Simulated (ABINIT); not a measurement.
# ZrSeS (P3m1) in ABINIT: relaxation of cell and atoms with LDA

Aim: the relaxation of cell and atoms of ZrSeS with LDA.

All numbers are computed with ABINIT 10.8.3 (patched build); they aren't measurements. Logs are shortened: lines on timing, memory, paths and dates and some standing lists are left out, and cuts for length are marked. The log counts tension as positive stress, the text compression.

## (1) The crystal as given

Symmetry: P3m1, No. 156, trigonal system. Conventional cell: a = 3.750 Å, b = 3.750 Å, c = 6.235 Å, α = 90.00°, β = 90.00°, γ = 120.00°. Around Zr (site symmetry 3m) lie 3 S at 2.57 Å and 3 Se at 2.70 Å. Around Se (site symmetry 3m) lie 3 Zr at 2.70 Å. S (site symmetry 3m) has 3 Zr at 2.57 Å as nearest neighbours.

The cell comes from a database or a generator and needn't be the stable form of this composition.

## (2) Relaxation of cell and atoms, LDA

Contents of run.abi:

```
pp_dirpath "./"
pseudos "Zr.LDA_PW-JTH.xml, Se.LDA_PW-JTH.xml, S.LDA_PW-JTH.xml"

acell 3.7500238339 3.7500238338 6.2348208942 Angstrom
rprim
     1.0000000000     0.0000000000     0.0000000000
    -0.5000000000     0.8660254038     0.0000000000
     0.0000000000     0.0000000000     1.0000000000
ntypat 3
znucl 40 34 16
natom 3
typat 1 2 3
xred
     0.0000000000     0.0000000000     0.0125095500
     0.6666666667     0.3333333333     0.7533784300
     0.3333333333     0.6666666667     0.2341120300
chkprim 0
chksymtnons 0
tolsym 1.0e-6

ecut 544.227725 eV
pawecutdg 40.0

kptopt 1
ngkpt 8 8 5
nshiftk 1
shiftk 0.0 0.0 0.0

ixc 7

nband 16
occopt 3
tsmear 0.05 eV

nstep 100
tolvrs 1.0e-9

iomode 3
prtwf 0
prtden 0
prteig 0
prtebands 0
enunit 1

ionmov 22
ntime 60
tolmxf 0.0001
optcell 2
dilatmx 1.08
ecutsm 0.5
```

Potentials or basis: JTH PAW LDA v2.0.

The run is started by

```
> abinit run.abi > log 2>&1
```

run.abo:

```text
.Version 10.8.3 of ABINIT
 Symmetries : space group P3 m 1 (#156); Bravais hP (primitive hexag.)
================================================================================
 Values of the parameters that define the memory need of the present run
     intxc =       0    ionmov =      22      iscf =      17    lmnmax =      18
     lnmax =       6     mgfft =      54  mpssoang =       3    mqgrid =    3623
     natom =       3  nloc_mem =       2    nspden =       1   nspinor =       1
    nsppol =       1      nsym =       6    n1xccc =       1    ntypat =       3
    occopt =       3   xclevel =       1
       mpw =        2780          nfft =       55296          nkpt =          40
 PAW method is used; the additional fine FFT grid is defined by:
   mgfftf=        75    nfftf =    151875
================================================================================
================================================================================

--------------------------------------------------------------------------------
------------- Echo of variables that govern the present computation ------------
--------------------------------------------------------------------------------
 -outvars: echo values of preprocessed input variables --------
            acell      7.0865180117E+00  7.0865180115E+00  1.1782103934E+01 Bohr
              amu      9.12240000E+01  7.89600000E+01  3.20660000E+01
          chkprim           0
      chksymtnons           0
          dilatmx      1.08000000E+00
             ecut      2.00000000E+01 Hartree
           ecutsm      5.00000000E-01 Hartree
           enunit           1
           ionmov          22
              ixc           7
         kptrlatt        8    0    0      0    8    0      0    0    5
          kptrlen      5.66921441E+01
            natom           3
            nband          16
            ngfft          32      32      54
          ngfftdg          45      45      75
             nkpt          40
            nstep         100
             nsym           6
            ntime          60
           ntypat           3
           occopt           3
          optcell           2
        pawecutdg      4.00000000E+01 Hartree
           prtden           0
        prtebands           0
           prteig           0
            prtwf           0
            rprim      1.0000000000E+00  0.0000000000E+00  0.0000000000E+00
                      -5.0000000000E-01  8.6602540380E-01  0.0000000000E+00
                       0.0000000000E+00  0.0000000000E+00  1.0000000000E+00
          spgroup         156
           tolmxf      1.00000000E-04
           tolsym      1.00000000E-06
           tolvrs      1.00000000E-09
           tsmear      1.83746611E-03 Hartree
            typat      1  2  3
           useylm           1
           xangst      0.0000000000E+00  0.0000000000E+00  7.7994803717E-02
                       1.8750119170E+00  1.0825386350E+00  4.6971795766E+00
                       3.3333225261E-11  2.1650772700E+00  1.4596465762E+00
            xcart      0.0000000000E+00  0.0000000000E+00  1.4738881827E-01
                       3.5432590059E+00  2.0457015408E+00  8.8763829640E+00
                       6.2990666636E-11  4.0914030816E+00  2.7583322697E+00
             xred      0.0000000000E+00  0.0000000000E+00  1.2509550000E-02
                       6.6666666667E-01  3.3333333333E-01  7.5337843000E-01
                       3.3333333333E-01  6.6666666667E-01  2.3411203000E-01
            znucl       40.00000   34.00000   16.00000

================================================================================

 chkinp: Checking input parameters for consistency.

================================================================================
== DATASET  1 ==================================================================

--- !DatasetInfo
iteration_state: {dtset: 1, }
dimensions: {natom: 3, nkpt: 40, mband: 16, nsppol: 1, nspinor: 1, nspden: 1, mpw: 2780, }
cutoff_energies: {ecut:  20.0, pawecutdg:  40.0, }
electrons: {nelect:   2.40000000E+01, charge:   0.00000000E+00, occopt:   3.00000000E+00, tsmear:   1.83746611E-03, }
meta: {optdriver: 0, ionmov: 22, optcell: 2, iscf: 17, paral_kgb: 0, }
...

 Exchange-correlation functional for the present dataset will be:
  LDA: Perdew-Wang 92 LSD fit to Ceperley-Alder data - ixc=7
  J.P.Perdew and Y.Wang, PRB 45, 13244 (1992)

 Real(R)+Recip(G) space primitive vectors, cartesian coordinates (Bohr,Bohr^-1):
[... 35 lines left out ...]
 basis_size (lnmax)=  4 (lmn_size=  8), orbitals=   0   0   1   1
 Spheres core radius: rc_sph= 1.90380259
 Shapefunction is SIN type: shapef(r)=[sin(pi*r/rshp)/(pi*r/rshp)]**2
 Radius for shape functions =  1.40128485
 Compensation charge density is not taken into account in XC energy/potential

   1.17636930E+03                                ecore*ucvol(ha*bohr**3)
--------------------------------------------------------------------------------

================================================================================

=== [ionmov=22] Limited-memory Broyden-Fletcher-Goldfarb-Shanno method
================================================================================

--- Iteration: ( 1/60) Internal Cycle: (1/1)
--------------------------------------------------------------------------------

---SELF-CONSISTENT-FIELD CONVERGENCE--------------------------------------------
[... 1279 lines left out ...]
 Difference of energy with previous step (new-old):
           Absolute (Ha)=-5.28713E-07
           Relative     =-7.78852E-09

 At Broyd/MD step  12, gradients are converged :
  max grad (force/stress) = 5.4255E-05 < tolmxf= 1.0000E-04 ha/bohr (free atoms)

================================================================================

 ----iterations are completed or convergence reached----

 Mean square residual over all n,k,spin=   13.454E-13; max=  27.529E-11
 reduced coordinates (array xred) for    3 atoms
       0.000000000000      0.000000000000      0.013287487572
       0.666666666667      0.333333333333      0.733028641558
       0.333333333333      0.666666666667      0.253683880870
 rms dE/dt=  2.4609E-04; max dE/dt=  5.2095E-04; dE/dt below (all hartree)
    1       0.000000000000     -0.000000000000     -0.000509267864
    2      -0.000000000000      0.000000000000      0.000520951465
    3      -0.000000000000      0.000000000000      0.000119550306

 cartesian coordinates (angstrom) at end:
    1      0.00000000000000     0.00000000000000     0.07721952918666
    2      1.82370398221261     1.05291598503412     4.25995706674623
    3      0.00000000003242     2.10583197006825     1.47427041695435

 cartesian forces (hartree/bohr) at end:
    1     -0.00000000000000     0.00000000000000     0.00005035606698
    2     -0.00000000000000     0.00000000000000    -0.00004345337415
    3      0.00000000000000    -0.00000000000000    -0.00000690269283
 frms,max,avg= 2.2289949E-05 5.0356067E-05   0.000E+00  0.000E+00 -3.983E-06 h/b

 cartesian forces (eV/Angstrom) at end:
    1     -0.00000000000000     0.00000000000000     0.00258941307562
    2     -0.00000000000000     0.00000000000000    -0.00223446233906
    3      0.00000000000000    -0.00000000000000    -0.00035495073657
 frms,max,avg= 1.1461953E-03 2.5894131E-03   0.000E+00  0.000E+00 -2.048E-04 e/A
 length scales=  6.892602122157  6.892602122066 10.982043139761 bohr
              =  3.647407964393  3.647407964345  5.811446954773 angstroms
 Fermi (or HOMO) energy (eV) =   5.35012   Average Vxc (eV)= -10.49050
 Eigenvalues (   eV  ) for nkpt=  40  k points:
 kpt#   1, nband= 16, wtk=  0.00313, kpt=  0.0000  0.0000  0.0000 (reduced coord)
 -43.89065  -22.03634  -21.88051  -21.88051   -8.25499   -6.62181    0.00476    2.13142
   2.13142    5.20338    5.21264    5.21264    6.32970    6.32970    6.87369    9.61022
 prteigrs : prtvol=0 or 1, do not print more k-points.

--- !EnergyTerms
iteration_state     : {dtset: 1, itime: 12, icycle: 1, }
comment             : Components of total free energy in Hartree
kinetic             :  1.99220112693956E+01
hartree             :  1.56106901752840E+01
xc                  : -1.66917833415526E+01
Ewald energy        : -4.99479989977974E+01
psp_core            :  2.60353538690807E+00
local_psp           : -5.55961732366929E+01
PAW spherical_terms :  1.62161982432967E+01
internal            : -6.78835205011585E+01
'-kT*entropy'       : -2.73899452289980E-05
total_energy        : -6.78835478911037E+01
total_energy_eV     : -1.84720544141237E+03
...

--- !EnergyTermsDC
iteration_state     : {dtset: 1, itime: 12, icycle: 1, }
comment             : '"Double-counting" decomposition of free energy'
band_energy         : -8.03377577748569E+00
Ewald energy        : -4.99479989977974E+01
psp_core            :  2.60353538690807E+00
xc_dc               : -1.72431086263279E+01
PAW spherical_terms :  4.73782014797762E+00
internal            : -6.78835278667252E+01
'-kT*entropy'       : -2.73899452289980E-05
total_energy_dc     : -6.78835552566705E+01
total_energy_dc_eV  : -1.84720564183965E+03
...

--- !EnergyTermsWithPAWCore
iteration_state     : {dtset: 1, itime: 12, icycle: 1, }
comment             : 'Components of total free energy, including PAW core contributions'
Total energy        : -6.42000255585456E+03
Total energy DC     : -6.42000256322013E+03
Total energy (eV)   : -1.74697169247544E+05
Total energy DC (eV): -1.74697169447971E+05
...

 rms coord change=  9.4150E-03   atom, delta coord (reduced):
     1        0.000000000000      0.000000000000      0.000777937572
     2        0.000000000000      0.000000000000     -0.020349788442
     3        0.000000000000      0.000000000000      0.019571850870

 Cartesian components of stress tensor (hartree/bohr^3)
  sigma(1 1)=  1.80342694E-07  sigma(3 2)=  0.00000000E+00
  sigma(2 2)=  1.80342794E-07  sigma(3 1)=  0.00000000E+00
  sigma(3 3)= -5.42550287E-07  sigma(2 1)= -8.87168959E-14

-Cartesian components of stress tensor (GPa)         [Pressure=  1.7835E-03 GPa]
- sigma(1 1)=  5.30586525E-03  sigma(3 2)=  0.00000000E+00
- sigma(2 2)=  5.30586820E-03  sigma(3 1)=  0.00000000E+00
- sigma(3 3)= -1.59623805E-02  sigma(2 1)= -2.61014119E-09

== END DATASET(S) ==============================================================
================================================================================

 -outvars: echo values of variables after computation  --------
            acell      6.8926021222E+00  6.8926021221E+00  1.0982043140E+01 Bohr
           etotal     -6.7883555257E+01
            fcart     -6.1040200589E-29  1.0572472873E-28  5.0356066976E-05
                      -1.0987236106E-29  1.9030451171E-29 -4.3453374149E-05
                       7.2027436695E-29 -1.2475517990E-28 -6.9026928271E-06
            rprim      1.0000000000E+00  0.0000000000E+00  0.0000000000E+00
                      -4.9999999999E-01  8.6602540379E-01  0.0000000000E+00
                       0.0000000000E+00  0.0000000000E+00  1.0000000000E+00
           strten      1.8034269425E-07  1.8034279448E-07 -5.4255028721E-07
                       0.0000000000E+00  0.0000000000E+00 -8.8716895881E-14
           xangst      3.4288779636E-27  3.4387660256E-28  7.7219529187E-02
                       1.8237039822E+00  1.0529159850E+00  4.2599570667E+00
                       3.2421028159E-11  2.1058319701E+00  1.4742704170E+00
             xred      9.9451864120E-28  1.0886484374E-28  1.3287487572E-02
                       6.6666666667E-01  3.3333333333E-01  7.3302864156E-01
                       3.3333333333E-01  6.6666666667E-01  2.5368388087E-01
 Calculation completed.
```

Wall time 16 min (1 thread of Arm Neoverse N1, shared host); peak memory 0.17 GiB.

What came out:

- Free energy: -1847.2056 eV
- Relaxed volume: 22.32 Å³/atom
- Relaxed cell: a = 3.647 Å, b = 3.647 Å, c = 5.811 Å, α = 90.00°, β = 90.00°, γ = 120.00°
- Space group after relaxing (to 0.05 Å): P3m1 (No. 156)
- Energy gained by relaxing: 31.8 meV/atom
- Ionic steps: 12
- Pressure after relaxing: 0.0 GPa
- Band gap on the k mesh: 0.31 eV, indirect (least direct gap 1.12 eV)
- Valence electrons inside the program's atomic spheres: Zr 8.98; Se 4.03; S 3.60

Forces on the atoms (eV/Å):
```
Zr   0.000  0.000  0.003
Se   0.000  0.000 -0.002
S    0.000  0.000  0.000
```

Step by step:
```tsv
step	energy change (eV)	largest force (eV/Å)	pressure (GPa)	volume (Å³)
1	0.0000	0.3364	-4.43	75.93
2	-0.0268	0.1604	-3.25	74.91
3	-0.0676	0.2458	0.03	71.26
4	-0.0741	0.2075	0.20	70.06
5	-0.0775	0.0574	-0.06	69.09
6	-0.0790	0.0264	-0.19	69.29
7	-0.0852	0.0951	-0.41	69.19
8	-0.0926	0.1504	-0.33	68.05
9	-0.0947	0.0964	0.32	66.73
10	-0.0948	0.0816	-0.19	67.15
11	-0.0953	0.0096	0.01	66.99
12	-0.0953	0.0026	0.00	66.96
```

Final structure:
```xyz
3
Lattice="3.6474 0.0000 0.0000 -1.8237 3.1587 0.0000 0.0000 0.0000 5.8114" Properties=species:S:1:pos:R:3 pbc="T T T"
Zr    0.0000    0.0000    0.0772
Se    1.8237    1.0529    4.2600
S     0.0000    2.1058    1.4743
```

Levels at points of the mesh, in eV from the valence-band top:
```tsv
k point	band 9	band 10	band 11	band 12	band 13	band 14	band 15	band 16
(0.00, 0.00, 0.00)	-3.08	-0.01	0.00	0.00	1.12	1.12	1.66	4.40
(0.50, 0.00, 0.00)	-2.97	-2.83	-2.37	-1.39	0.49	2.89	3.27	5.18
```

Caveat: an odd mesh through Γ misses points on the zone boundary, where band edges often lie. LDA gaps usually lie below the measured ones, often by a third to a half.
